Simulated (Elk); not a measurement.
# TePd (P6_3/mmc) in Elk: equation of state

How stiff is TePd in PBEsol, and what volume does it want? The cell is scaled to several volumes.

All numbers are computed with Elk 11.2.3 (patched build); they aren't measurements. Logs are shortened: lines on timing, memory, paths and dates and some standing lists are left out, and cuts for length are marked.

**1. The structure**

Symmetry: P6_3/mmc, No. 194, hexagonal system. Conventional cell: a = 4.152 Å, b = 4.152 Å, c = 5.672 Å, α = 90.00°, β = 90.00°, γ = 120.00°. Te (site symmetry -6m2) has 6 Pd at 2.79 Å as nearest neighbours. Around Pd (site symmetry -3m) lie 6 Te at 2.79 Å and 2 Pd at 2.84 Å.

**2. Equation of state, PBEsol, 19.90 Å³/atom (volume scaled by 0.94)**

The input, elk.in:

```
tasks
  0

xctype
  22

rgkmax
  10.0

gmaxvr
  20.0

lmaxapw
  10

lmaxo
  10

nrmtscf
  1.5

nxlo
  2

lorbcnd
  .true.

nempty
  8

epspot
  1e-06

epsengy
  1e-05

maxscl
  120

stype
  3

swidth
  0.001837466

tforce
  .true.

sppath
  './'

avec
  7.68615767686 0.00000000000 0.00000000000
  -3.84307883843 6.65640780579 0.00000000000
  0.00000000000 0.00000000000 10.49953462758

atoms
  2
  'Te.in'
  2
  0.6666666667 0.3333333333 0.7500000000   0.000 0.000 0.000
  0.3333333333 0.6666666667 0.2500000000   0.000 0.000 0.000
  'Pd.in'
  2
  0.0000000000 0.0000000000 0.5000000000   0.000 0.000 0.000
  0.0000000000 0.0000000000 0.0000000000   0.000 0.000 0.000

ngridk
  7 7 5
```

The input, Te.in:

```
 'Te'                                       : spsymb
 'tellurium'                                : spname
  -52.0000                                  : spzn
   232600.5708                              : spmass
  0.277350E-06    2.4700    40.9670    600    : rminsp, rmt, rmaxsp, nrmt
  17                                        : nstsp
   1   0   1   2.00000  T                   : nsp, lsp, ksp, occsp, spcore
   2   0   1   2.00000  T
   2   1   1   2.00000  T
   2   1   2   4.00000  T
   3   0   1   2.00000  T
   3   1   1   2.00000  T
   3   1   2   4.00000  T
   3   2   2   4.00000  T
   3   2   3   6.00000  T
   4   0   1   2.00000  T
   4   1   1   2.00000  T
   4   1   2   4.00000  T
   4   2   2   4.00000  F
   4   2   3   6.00000  F
   5   0   1   2.00000  F
   5   1   1   2.00000  F
   5   1   2   2.00000  F
   1                                        : apword
    0.1500   0  F                           : apwe0, apwdm, apwve
   0                                        : nlx
   5                                        : nlorb
   0   2                                    : lorbl, lorbord
    0.1500   0  F                           : lorbe0, lorbdm, lorbve
    0.1500   1  F
   1   2                                    : lorbl, lorbord
    0.1500   0  F                           : lorbe0, lorbdm, lorbve
    0.1500   1  F
   2   2                                    : lorbl, lorbord
    0.1500   0  F                           : lorbe0, lorbdm, lorbve
    0.1500   1  F
   2   2                                    : lorbl, lorbord
    0.1500   0  F                           : lorbe0, lorbdm, lorbve
   -1.5022   0  T
   0   2                                    : lorbl, lorbord
    0.1500   0  F                           : lorbe0, lorbdm, lorbve
   -0.5594   0  T
```

The input, Pd.in:

```
 'Pd'                                       : spsymb
 'palladium'                                : spname
  -46.0000                                  : spzn
   193991.7927                              : spmass
  0.294884E-06    2.4700    40.2224    500    : rminsp, rmt, rmaxsp, nrmt
  14                                        : nstsp
   1   0   1   2.00000  T                   : nsp, lsp, ksp, occsp, spcore
   2   0   1   2.00000  T
   2   1   1   2.00000  T
   2   1   2   4.00000  T
   3   0   1   2.00000  T
   3   1   1   2.00000  T
   3   1   2   4.00000  T
   3   2   2   4.00000  T
   3   2   3   6.00000  T
   4   0   1   2.00000  F
   4   1   1   2.00000  F
   4   1   2   4.00000  F
   4   2   2   4.00000  F
   4   2   3   6.00000  F
   1                                        : apword
    0.1500   0  F                           : apwe0, apwdm, apwve
   0                                        : nlx
   6                                        : nlorb
   0   2                                    : lorbl, lorbord
    0.1500   0  F                           : lorbe0, lorbdm, lorbve
    0.1500   1  F
   1   2                                    : lorbl, lorbord
    0.1500   0  F                           : lorbe0, lorbdm, lorbve
    0.1500   1  F
   2   2                                    : lorbl, lorbord
    0.1500   0  F                           : lorbe0, lorbdm, lorbve
    0.1500   1  F
   0   2                                    : lorbl, lorbord
    0.1500   0  F                           : lorbe0, lorbdm, lorbve
   -3.1379   0  T
   1   2                                    : lorbl, lorbord
    0.1500   0  F                           : lorbe0, lorbdm, lorbve
   -1.8352   0  T
   2   2                                    : lorbl, lorbord
    0.1500   0  F                           : lorbe0, lorbdm, lorbve
   -0.1522   0  T
```

Potentials or basis: APW+lo converged.

Run with:

```bash
> OMP_NUM_THREADS=4 elk
```

INFO.OUT:

```text
┌─────────────────────────┐
│ Elk code version 11.2.3 │
└─────────────────────────┘

All units are atomic (Hartree, Bohr, etc.)

┌─────────────────────────────────────────────────┐
│ Ground-state run starting from atomic densities │
└─────────────────────────────────────────────────┘

Lattice vectors :
   7.686157677       0.000000000       0.000000000
  -3.843078838       6.656407806       0.000000000
   0.000000000       0.000000000       10.49953463

Reciprocal lattice vectors :
  0.8174676570      0.4719651718      -0.000000000
   0.000000000      0.9439303436       0.000000000
   0.000000000      -0.000000000      0.5984251236

Unit cell volume      :    537.1792901
Brillouin zone volume :   0.4617642899

Muffin-tin inner radius fraction :   0.1000000000E-01

Nuclei treated as point charges

Species : 1 (Te)
 parameters loaded from : Te.in
 name : tellurium
 nuclear charge    :   -52.00000000
 electronic charge :    52.00000000
 atomic mass :    232600.5708
 muffin-tin radius :    2.470000000
 number of radial points in muffin-tin :    897
 inner part over the whole radius :   0.9905581787E-02
 number on inner part of muffin-tin    :    645
 approximate nuclear radius :   0.8944870508E-04
 number of mesh points to nuclear radius :    339
 atomic positions (lattice), magnetic fields (Cartesian) :
  1 :   0.16666667  0.33333333  0.25000000    0.00000000  0.00000000  0.00000000
  2 :  -0.16666667 -0.33333333 -0.25000000    0.00000000  0.00000000  0.00000000

Species : 2 (Pd)
 parameters loaded from : Pd.in
 name : palladium
 nuclear charge    :   -46.00000000
 electronic charge :    46.00000000
 atomic mass :    193991.7927
 muffin-tin radius :    2.470000000
 number of radial points in muffin-tin :    749
 inner part over the whole radius :   0.9941134559E-02
 number on inner part of muffin-tin    :    538
 approximate nuclear radius :   0.8586907259E-04
 number of mesh points to nuclear radius :    279
 atomic positions (lattice), magnetic fields (Cartesian) :
  1 :   0.50000000  0.00000000  0.00000000    0.00000000  0.00000000  0.00000000
  2 :   0.50000000  0.00000000  0.50000000    0.00000000  0.00000000  0.00000000

Total number of atoms per unit cell :    4
Total muffin-tin volume :    252.4872548
 ratio of muffin-tin to unit cell volume :   0.4700241790

Spin treatment :
 spin-unpolarised

Number of Bravais lattice symmetries :   24
Number of crystal symmetries         :   24
Crystal has inversion symmetry
[... 120 lines left out ...]
 correlation                 :     -11.964893277329
 electron entropic           :    -0.96992759774361E-03
 total energy                :     -23679.630734984
[... 10 lines left out ...]
 core                        :    128.0000000
 valence                     :    68.00000000
 interstitial                :    7.791644856
 muffin-tins (core leakage)
  species : 1 (Te)
   atom 1                    :    49.90570479     (  0.8572769640E-03)
   atom 2                    :    49.90570479     (  0.8572769640E-03)
  species : 2 (Pd)
   atom 1                    :    44.19847279     ( -0.2327255668E-05)
   atom 2                    :    44.19847279     ( -0.2327255668E-05)
 total in muffin-tins        :    188.2083551
 total calculated charge     :    195.9982961
 total charge                :    196.0000000
 error                       :   0.1703914021E-02

RMS change in Kohn-Sham potential (target) :   0.2464242339     (  0.1000000000E-05)
Absolute change in total energy (target)   :    1.237628557     (  0.1000000000E-04)

[... 15 loops left out; their totals and residuals stand in TOTENERGY.OUT and RMSDVS.OUT ...]

┌──────────────────┐
│ Loop number : 18 │
└──────────────────┘

Energies :
 Fermi                       :     0.36550935294274
 sum of occupied eigenvalues :     -14265.640820205
 electron kinetic            :      24903.806078745
 core electron kinetic       :      24221.211029673
 Coulomb                     :     -47950.969200604
 Coulomb potential           :     -38340.971470175
 nuclear-nuclear             :     -2643.9989585578
 electron-nuclear            :     -52335.182456665
 Madelung                    :     -28780.483465516
 xc potential                :     -828.47542877455
 exchange                    :     -618.19605492401
 correlation                 :     -11.976179517263
 electron entropic           :    -0.64907436622874E-03
 total energy                :     -23677.336005375
[... 10 lines left out ...]
 core                        :    128.0000000
 valence                     :    68.00000000
 interstitial                :    6.965211282
 muffin-tins (core leakage)
  species : 1 (Te)
   atom 1                    :    49.59340517     (  0.8334731987E-03)
   atom 2                    :    49.59340517     (  0.8334731987E-03)
  species : 2 (Pd)
   atom 1                    :    44.92398919     ( -0.2328083138E-05)
   atom 2                    :    44.92398919     ( -0.2328083138E-05)
 total in muffin-tins        :    189.0347887
 total calculated charge     :    195.9983447
 total charge                :    196.0000000
 error                       :   0.1655266727E-02

RMS change in Kohn-Sham potential (target) :   0.5402718168E-08 (  0.1000000000E-05)
Absolute change in total energy (target)   :   0.2946053428E-05 (  0.1000000000E-04)

Convergence targets achieved

┌──────────────────┐
│ Loop number : 19 │
└──────────────────┘

Energies :
 Fermi                       :     0.36550935361454
 sum of occupied eigenvalues :     -14265.640819524
 electron kinetic            :      24903.806079332
 core electron kinetic       :      24221.211030252
 Coulomb                     :     -47950.969200792
 Coulomb potential           :     -38340.971470374
 nuclear-nuclear             :     -2643.9989585578
 electron-nuclear            :     -52335.182456808
 Madelung                    :     -28780.483465605
 xc potential                :     -828.47542848224
 exchange                    :     -618.19605492501
 correlation                 :     -11.976179517579
 electron entropic           :    -0.64907435503495E-03
 total energy                :     -23677.336004976
[... 10 lines left out ...]
 core                        :    128.0000000
 valence                     :    68.00000000
 interstitial                :    6.965211294
 muffin-tins (core leakage)
  species : 1 (Te)
   atom 1                    :    49.59340517     (  0.8334731979E-03)
   atom 2                    :    49.59340517     (  0.8334731979E-03)
  species : 2 (Pd)
   atom 1                    :    44.92398918     ( -0.2328082729E-05)
   atom 2                    :    44.92398918     ( -0.2328082729E-05)
 total in muffin-tins        :    189.0347887
 total calculated charge     :    195.9983447
 total charge                :    196.0000000
 error                       :   0.1655266727E-02

┌──────────────────────────────┐
│ Self-consistent loop stopped │
└──────────────────────────────┘

Warning : core states of species 1 leak from the muffin-tin :   0.8334731979E-03

Wrote STATE.OUT

Warning : forces can be off the total's slope at a low rgkmax or by a GGA

Forces :
 species :    1 (Te)
  atom :    1
   Hellmann-Feynman          :    -0.00000000   -0.00000000    0.00000000
   IBS                       :     0.00000000    0.00000000   -0.00000000
   total force               :    -0.00000000   -0.00000000   -0.00000000
   total magnitude           :     0.00000000
  atom :    2
   Hellmann-Feynman          :    -0.00000000   -0.00000000   -0.00000000
   IBS                       :     0.00000000    0.00000000    0.00000000
   total force               :    -0.00000000   -0.00000000   -0.00000000
   total magnitude           :     0.00000000
 species :    2 (Pd)
  atom :    1
   Hellmann-Feynman          :     0.00000000   -0.00000000    0.00000000
   IBS                       :    -0.00000000    0.00000000   -0.00000000
   total force               :     0.00000000    0.00000000    0.00000000
   total magnitude           :     0.00000000
  atom :    2
   Hellmann-Feynman          :    -0.00000000    0.00000000   -0.00000000
   IBS                       :     0.00000000   -0.00000000    0.00000000
   total force               :     0.00000000    0.00000000    0.00000000
   total magnitude           :     0.00000000
```

It took 2 min on 4 threads of Arm Neoverse V2, shared host; peak memory 0.67 GiB.

Results:

| Property | Result |
| --- | --- |
| Free energy | -644293.1353 eV |
| Band gap on the k mesh | none (metal or under the smearing width) |
| Density of states at the Fermi level | 2.05 states/eV per cell |

Caveat: some core charge leaks from the spheres.

(Part 1 of 2 ends here.)
